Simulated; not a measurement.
# ZrSe2: a single-point run

Aim: a sound single-point run of ZrSe2. The structure is shown as the input types it.

The COD entry's cell or inner coordinates are ideal or old and differ from later refinements, so a difference from it is no clean test against experiment.

Computed with an electronic-structure code (density functional or hybrid calculation with the settings of its input, plane waves (as first typed), unless a step's input says otherwise).

4 further runs of the same task are left out: 1 for a known fault of the program, 3 that didn't finish.

## 1. The system as given

Symmetry: P-3m1, No. 164, trigonal system. Conventional cell: a = 3.789 Å, b = 3.789 Å, c = 6.181 Å, α = 90.00°, β = 90.00°, γ = 120.00°. Zr (site symmetry -3m) is surrounded by 6 Se at 2.69 Å. Around Se (site symmetry 3m) lie 3 Zr at 2.69 Å.

Coordinates:

```
CELL_PARAMETERS angstrom
3.78939 0.00000 0.00000
-1.89469 3.28170 0.00000
0.00000 0.00000 6.18068
ATOMIC_POSITIONS crystal
Zr 0.00000 0.00000 0.00000
Se 0.33333 0.66667 0.25375
Se 0.66667 0.33333 0.74625
```

## 2. The calculation

File input.yaml:

```yaml
crystal:
  lattice:
    - [3.7893855136, 0.0, 0.0]
    - [-1.8946927568, 3.2817041195, 0.0]
    - [0.0, 0.0, 6.1806782015]
  atoms:
    - { symbol: Zr, position: [0.0, 0.0, 0.0] }
    - { symbol: Se, position: [0.3333333333, 0.6666666667, 0.253745324] }
    - { symbol: Se, position: [0.6666666667, 0.3333333333, 0.746254676] }
kpoints:
  mp_grid: { grid: [6, 6, 4] }
hamiltonian:
  xc: pbe
scf:
  occupations: { method: fixed }
  n_extra_bands: 4
  convergence: { dr2_threshold: 0.01 }
  max_iter: 62
output:
  forces: true
  stress: true
  eigenvalues: true
```

The run is started by

```sh
$ dft run input.yaml --threads 4 --pin off --max-ram 3686MiB --backend cpu --events-out ev --progress --plain --runs-dir out
```

What happens when this is run?

This run ends as converged, with warnings (force scf threshold loose, stress scf threshold loose). Its log warns: «scf.convergence.dr2_threshold = 1e-2 eV is looser than this run's default, which is 1e-7 eV or tighter. The error in the forces grows as the threshold's square root ...»

The threshold asked is loose, but the program put off the close and ended at dr2 = 3.1e-8, so little accuracy was lost here.

Run again and compare: delete scf.convergence.dr2_threshold (the default then holds).

Run times: of two timed runs behind this (inputs of 3 atoms), the shorter took 0.65 s of wall time and the longer 0.92 s, on 4 threads (processor not recorded). Of these: PBE single point, 0.92 s. The program was a development build.
